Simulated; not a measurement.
NiI2 under changes of volume

One of the cells (28.618 Å³/atom); the others are scaled copies at fixed shape and fractional positions:

```
CELL_PARAMETERS angstrom
1.94600 1.12352 6.54467
-1.94600 1.12352 6.54467
0.00000 -2.24705 6.54467
ATOMIC_POSITIONS crystal
I 0.75000 0.75000 0.75000
I 0.25000 0.25000 0.25000
Ni 0.00000 0.00000 0.00000
```

```yaml
Program: an electronic-structure code
Functional: PBEsol
Potentials_or_basis: all-electron LAPW, scalar-relativistic
Cutoff: 243 eV (chosen from the basis error)
Basis_error_allowed: 0.001 eV/atom
k_mesh: 8 × 8 × 8
Occupations: fermi-dirac, width 0.05 eV
Spin: collinear spin, ferromagnetic start
Starting_moments: "[0.0, 0.0, 1.0] μB"
```

```tsv
volume (Å³/atom)	energy over the lowest point (meV/atom)	pressure (GPa)	moment (μB per cell)	largest force (eV/Å)
26.901	0.00	-1.2	1.82	0.788
27.473	5.51	-2.0	1.86	0.874
28.046	13.82	-2.8	1.89	0.952
28.618	24.65	-3.4	1.92	1.023
29.191	37.72	-4.0	1.94	1.087
29.763	?	?	?	?
30.335	69.64	-5.0	1.97	1.198
```

Task: What does the run at 29.763 Å³/atom give?

Result: Energy over the lowest point 52.79 meV/atom; pressure -4.5 GPa; moment 1.96 μB per cell; largest force 1.146 eV/Å.

Worked out: A Birch-Murnaghan fit of order 3 (a polynomial in V^(-2/3)) to the other rows has its minimum at 26.22 Å³/atom, just outside them, with B0 = V·E''(V) = 46 GPa and B' = 4.1 at fixed shape and positions, which overstates the stiffness. It gives 52.79 meV/atom at 29.763 Å³/atom, against the run's 52.79, and -dE/dV = -4.5 GPa, against -4.5. A parabola through the other rows of the moment, of slope 0.0251 μB per Å³/atom there, gives 1.96 μB, against the run's 1.96.

Energies are extrapolated to zero smearing.

Caveats: forces of over 1 eV/Å show positions far from the minimum, so gaps and moduli don't describe the material at rest (some runs).

Time and hardware: 7 timed runs behind this (PBEsol single point; inputs of 3 atoms) took 36 to 39 s of wall time each (median 37 s), on 4 threads of Arm Neoverse V1. Launch command: `dft run input.yaml --threads 4 --pin off --max-ram 12288MiB --backend cpu --events-out ev --progress --plain --runs-dir out`. The hosts were shared, and the program was a development build.
